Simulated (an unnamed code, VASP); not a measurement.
## GaCo: VASP beside the unnamed code

```xyz
2
Lattice="2.8472 0.0000 0.0000 0.0000 2.8472 0.0000 0.0000 0.0000 2.8472" Properties=species:S:1:pos:R:3 pbc="T T T"
Ga    1.4236    1.4236    1.4236
Co    0.0000    0.0000    0.0000
```

The cell comes from a database or a generator and needn't be the stable form of this composition.

Alike in both runs: task relaxation of cell and atoms; functional PBE; k mesh 6 × 6 × 6; occupations gaussian, width 0.1 eV; collinear spin.

|  | VASP | unnamed code |
| --- | --- | --- |
| version | VASP 6.6.1 | unnamed code |
| potentials or method | VASP PAW PBE potentials, release 64 (Ga_d, Co) | scalar-relativistic, plane waves, PAW |
| plane-wave cutoff (eV) | 600 | 420 |
| valence electrons in the cell | 22 | 30 |

|  | VASP | unnamed code | unnamed code less VASP |
| --- | --- | --- | --- |
| gap on the k mesh at the Fermi level, each at its own relaxed structure (eV) | none | none | - |
| net moment per atom (μB) | 0.00 | 0.12 | +0.121 |
| size of the moment on the site where the two differ most (μB) | 0.01 | 0.29 | +0.287 |
| relaxed volume (Å³/atom) | 11.96 | 11.97 | +0.002 |
| relaxed cell length with the largest relative difference (Å) | 2.882 | 2.882 | +0.0002 |
| energy change over the relaxation (meV/atom) | -9 | -9 | -0.6 |

The net moments differ so much that the two runs ended in different magnetic states, which moves the other rows too. Site moments also hang on the region over which each program counts them. A gap of «none» marks a metal or a gap that the smearing closes. The two sets of potentials don't hold the same shells in valence.

Caveats: the k mesh is coarse (spacing up to 0.37 Å⁻¹), so the values aren't converged.
